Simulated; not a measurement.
The system is CrAgS2.

```
Ag Cr S
1.0
     1.74870    1.00961    6.82700
    -1.74870    1.00961    6.82700
     0.00000   -2.01922    6.82700
Ag Cr S
1 1 2
Direct
  0.84400 0.84400 0.84400
  0.00000 0.00000 0.00000
  0.26590 0.26590 0.26590
  0.72870 0.72870 0.72870
```

Program: an electronic-structure code. Alike in all runs: potentials or basis built-in PAW; spin collinear, ferromagnetic start; cell as given; cutoff (eV) 420.

Problem. Order these runs on this cell by their band gap on the k mesh, lowest first.
A. level HSEsol; k mesh 5 × 5 × 5; smearing fermi-dirac 0.05 eV; points for each segment of the path 4
B. level PBEsol; k mesh 9 × 9 × 9; smearing gaussian 0.01 eV
C. level LDA; k mesh 9 × 9 × 9; smearing gaussian 0.02 eV

Solution. C (0.43 eV), B (0.63 eV), A (1.76 eV).

Caveats: a cell with one magnetic atom can't hold antiferromagnetic order, which such compounds often take; odd divisions of the mesh miss points on the zone boundary, where band edges often lie, so the gap on the mesh can be too wide (some runs); the magnetic or orbital state may not be the lowest (some runs); the k mesh misses the band edges, so the gap on the mesh is wider than the one along the path (some runs); the gap is small at this level, which inflates the dielectric constant (some runs).

Runs at the PBE level aren't shown here.

Timing: 3 timed runs behind this (inputs of 4 atoms) needed 26 s to 9.9 min of wall time each, on 2 threads of Arm Neoverse V2 or Intel Xeon 6975P-C (Granite Rapids). Among them: LDA single point, 26 s; HSEsol band structure, 9.9 min. The times give a sense of scale, and aren't a controlled comparison. The hosts were shared, so the times are rough. The program was a development build.
